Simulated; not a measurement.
**How settings move the results for LuAu**

```
CELL_PARAMETERS angstrom
3.49665 0.00000 0.00000
0.00000 3.49665 0.00000
0.00000 0.00000 3.49665
ATOMIC_POSITIONS crystal
Lu 0.50000 0.50000 0.50000
Au 0.00000 0.00000 0.00000
```

Atoms are numbered in the order listed.

Structure from Materials Project entry mp-11249 (possibly hypothetical), not relaxed further.

Spin–orbit coupling is left out, though it moves levels of the heavy atoms by tenths of an eV or more.

Level of theory: DFT, PBE, all-electron LAPW, scalar-relativistic.

The runs use a Γ-centred 12×12×12 k mesh, Fermi–Dirac smearing of 0.05 eV, basis error target 0.5 meV/atom, no spin polarisation. One setting is then changed at a time.

| basis error target (meV/atom) | free energy less the base's (meV/atom) | P (GPa) | cutoff chosen (eV) |
| --- | --- | --- | --- |
| 0.5 (base) | 0.0 | 3.17 | 248 |
| 3 | 0.5 | 3.17 | 203 |
| 10 | ? | 3.19 | 175 |
| 30 | ? | 3.23 | 150 |
| 0.1 | -0.1 | 3.17 | 290 |

Q: Fill in "free energy less the base's (meV/atom)" for the row "10".

A: 1.8.

Q: Give the missing entry: row "30", column "free energy less the base's (meV/atom)".

A: 5.9.

Time and hardware: 5 timed runs behind this (inputs of 2 atoms) took 18 to 70 s of wall time each (median 30 s), on one thread (processor not recorded). The program was a development build.
